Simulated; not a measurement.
**Strain response of Ta$_{2}$O$_{5}$**

The calculation used DFT PBEsol, scalar-relativistic, plane waves, PAW. (420 eV cutoff, 8×8×4 k-mesh, Gaussian smearing of 0.02 eV, no spin polarisation)

Starting point, cell and atoms relaxed:

```
CELL_PARAMETERS angstrom
3.83948 0.00000 0.00000
0.00000 3.85982 0.00000
-1.91098 0.00000 6.50385
ATOMIC_POSITIONS crystal
Ta 0.64637 0.00000 0.79215
Ta 0.35363 0.00000 0.20785
O 0.65055 0.50000 0.79907
O 0.34945 0.50000 0.20093
O 0.18550 0.00000 0.87029
O 0.81450 0.00000 0.12971
O 0.50000 0.00000 0.50000
```

Deformation: all cell vectors scaled alike, the atoms relaxed, all within the symmetry that the strain leaves. Energies are extrapolated to zero smearing. Stress is positive in compression, on the Cartesian axes of the cell above. Gaps are Kohn–Sham gaps over the whole zone.

Spin-orbit coupling is left out, which matters for the bands and energies of heavy elements.

```tsv
strain (%)	ΔE (meV/atom)	a (Å)	b (Å)	c (Å)	σxx (GPa)	σyy (GPa)	σzz (GPa)	σyz (GPa)	σxz (GPa)	σxy (GPa)	gap (eV)
-3.0	87.4	3.724	3.744	6.575	24.39	26.03	23.59	0.00	0.73	0.00	2.62
-1.5	21.1	3.782	3.802	6.677	10.74	13.13	10.57	0.00	0.04	0.00	2.25
+0.0	0.0	3.839	3.860	6.779	0.00	0.01	0.01	0.00	-0.01	0.00	2.16
+1.5	19.2	3.897	3.918	6.880	-8.57	-11.00	-8.64	0.00	-0.03	0.00	2.07
+3.0	73.2	3.955	3.976	6.982	-15.40	-19.91	-15.65	0.00	-0.03	0.00	1.97
```

Cost: 5 runs of about 4.5 core-minutes in all, on Intel Xeon Platinum 8488C (Sapphire Rapids) (shared hosts).